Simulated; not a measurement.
Rough cost of magnetic runs on CrNi (R-3m), 2 threads of Intel(R) Xeon(R) 6975P-C (Granite Rapids), on a shared host.

```yaml
crystal:
  lattice:
    - [1.24449, 0.71851, 4.14780]
    - [-1.24449, 0.71851, 4.14780]
    - [0.00000, -1.43702, 4.14780]
  atoms:
    - { symbol: Cr, position: [0.00000, 0.00000, 0.00000] }
    - { symbol: Ni, position: [0.50000, 0.50000, 0.50000] }
```

| run | functional, mesh | k points solved | bands | iterations | wall time (s) | peak memory (GiB) |
| --- | --- | --- | --- | --- | --- | --- |
| LAPW: spiral at 0.667 of the way from Γ to T | LDA, 12×12×12 | 189 | 40 | 25 | 200 | 1.2 |
| PAW: free moments from the typed start | LDA, 12×12×12 | 189 | 23 | 25 | 8.4 | 0.46 |
| PAW: spiral at 1 of the way from Γ to T | LDA, 12×12×12 | 189 | 40 | 25 | 31 | 0.61 |
| PAW: spiral at 0.333 of the way from Γ to T | LDA, 12×12×12 | 189 | 40 | 31 | 31 | 0.6 |
| PAW: spiral at 0.5 of the way from Γ to T | LDA, 12×12×12 | 182 | 40 | 28 | 29 | 0.59 |
| PAW: spiral at q = 0 | LDA, 12×12×12 | 189 | 40 | 28 | 30 | 0.59 |
| PAW: spiral at 0.667 of the way from Γ to T | LDA, 12×12×12 | 189 | 40 | 27 | 32 | 0.6 |
| LAPW: spiral at 0.333 of the way from Γ to T | LDA, 12×12×12 | 189 | 40 | 24 | 180 | 1.2 |
| PAW: spiral at 0.833 of the way from Γ to T | LDA, 12×12×12 | 182 | 40 | 28 | 33 | 0.59 |

(1) Roughly how much dearer is an iteration by LAPW than by PAW among the runs with the first row's mesh and spin treatment (non-collinear)?

Answers

(1) About 7 times (medians of wall time over iterations; times from a shared host are rough).
